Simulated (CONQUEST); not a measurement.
This CONQUEST 1.3 run on ZrN needs a look.

Contents of Conquest_input:

```
IO.Title ZrN
IO.Coordinates coords.dat
IO.FractionalAtomicCoords F
IO.Iprint 2
IO.Iprint_init 1
General.NumberOfSpecies 2
General.PseudopotentialType siesta
General.FunctionalType 1
General.DifferentFunctional T
AtomMove.TypeOfRun static
AtomMove.FullStress T
Grid.GridCutoff 100
DM.SolutionMethod diagon
Diag.MPMesh T
Diag.GammaCentred T
Diag.MPMeshX 4
Diag.MPMeshY 2
Diag.MPMeshZ 2
Diag.kT 0.00183747
minE.SCTolerance 1e-6
SC.MaxIters 75
IO.AtomChargeOutput T
%block ChemicalSpeciesLabel
1 91.220 Zr
2 14.010 N
%endblock
```

Contents of coords.dat:

```
    6.3533694115     0.0000000000     0.0000000000
    0.0000000000    10.9226517751     0.0000000000
    0.0000000000     0.0000000000    11.0043586194
8
  0.0000000000   2.7823270867   7.3362390833 1 T T T
  3.1766847057   2.7823270867   1.8340597736 1 T T T
  0.0000000000   8.1403246884   3.6681195361 1 T T T
  3.1766847057   8.1403246884   9.1702988458 1 T T T
  0.0000000000   5.4613258875   0.0000000000 2 T T T
  3.1766847057   5.4613258875   5.5021793097 2 T T T
  0.0000000000   0.0000000000   0.0000000000 2 T T T
  3.1766847057   0.0000000000   5.5021793097 2 T T T
```

Potentials or basis: PseudoDojo NC LDA, DZP, grid cutoff 100 Ha.

Run with:

```console
$ OMP_NUM_THREADS=1 Conquest
```

Output:

```text
________________________________________________________________________

                                    CONQUEST

                Concurrent Order N QUantum Electronic STructure
    ________________________________________________________________________

     Conquest lead developers:
      D.R.Bowler (UCL, NIMS), T.Miyazaki (NIMS), A.Nakata (NIMS),
      L. Truflandier (U. Bordeaux)

     Developers:
      M.Arita (NIMS), J.S.Baker (UCL), V.Brazdova (UCL), R.Choudhury (UCL),
      S.Y.Mujahed (UCL), J.T.Poulton (UCL), Z.Raza (NIMS), A.Sena (UCL),
      U.Terranova (UCL), L.Tong (UCL), A.Torralba (NIMS)

     Early development:
      I.J.Bush (STFC), C.M.Goringe (Keele), E.H.Hernandez (Keele)

     Original inspiration and project oversight:
      M.J.Gillan (Keele, UCL)
    ________________________________________________________________________

          Reading ion files

          symbol = Zr
          label = Zr
          z =     40.00000
          zval_int, zval =     12.00000
          mass =      91.2200000000000
          self_energy =      0.00000000000000
          lmax_basis, n_orbnl =    2   7
          lmax_projs, n_pjnl =    2   6
          XC functional code =    -1012
  Error in process    1
  Error: ion file pseudopotential type incompatible with input file          3         1

MPI_ABORT
```

Task: Diagnose the run.

Result: The input was rejected before any iteration. The input holds a flaw that was put in on purpose: wrong pseudopotential type (General.PseudopotentialType = siesta).

The LDA-PZ single point behind this lasted 0.59 s of wall time on one thread of Intel Xeon Platinum 8488C (Sapphire Rapids). The host was shared, so the time is rough.
